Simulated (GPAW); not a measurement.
Cr3As:

```xyz
4
Lattice="0.0000 2.8873 2.8873 2.8873 0.0000 2.8873 2.8873 2.8873 0.0000" Properties=species:S:1:pos:R:3 pbc="T T T"
As    0.0000    0.0000    0.0000
Cr    2.8873    2.8873    2.8873
Cr    4.3309    4.3309    4.3309
Cr    1.4436    1.4436    1.4436
```

The cell comes from a database or a generator and needn't be the stable form of this composition.

Base run:

```yaml
Program: GPAW 26.7.0
Functional: PBEsol
Potentials_or_basis: PAW data sets generated in the run's folder for this functional
Cutoff: 600 eV
Basis: pw
k_mesh: 8 × 8 × 8
Occupations: fermi-dirac, width 0.05 eV
Spin: collinear spin, ferromagnetic start
Starting_moments: "[0.0, 3.0, 3.0, 3.0] μB"
Hubbard_terms: Cr d U = 4 eV
```

Its results: pressure 66.1 GPa; net moment 12.33 μB per cell; site moments As -0.11; Cr +3.82, +3.62 μB.

Q: The run is repeated on the same cell with these changes: hubbard terms from Cr d U = 4 eV to Cr d U = 6 eV. What comes out?

A: Pressure 79.6 GPa; net moment 13.51 μB per cell; site moments As -0.11; Cr +4.10, +3.96 μB.

Caveats: the pressure on the cell as given is tens of GPa; only a ferromagnetic start was run, and an antiferromagnetic order may lie lower in energy; the U is typed as a test and isn't derived for this compound.

Of two timed runs behind this (PBEsol+U band structure; inputs of 4 atoms), the shorter needed 1.7 min of wall time and the longer 1.8 min, on one thread of AMD EPYC 9R45 (Zen 5). The hosts were shared with other jobs.
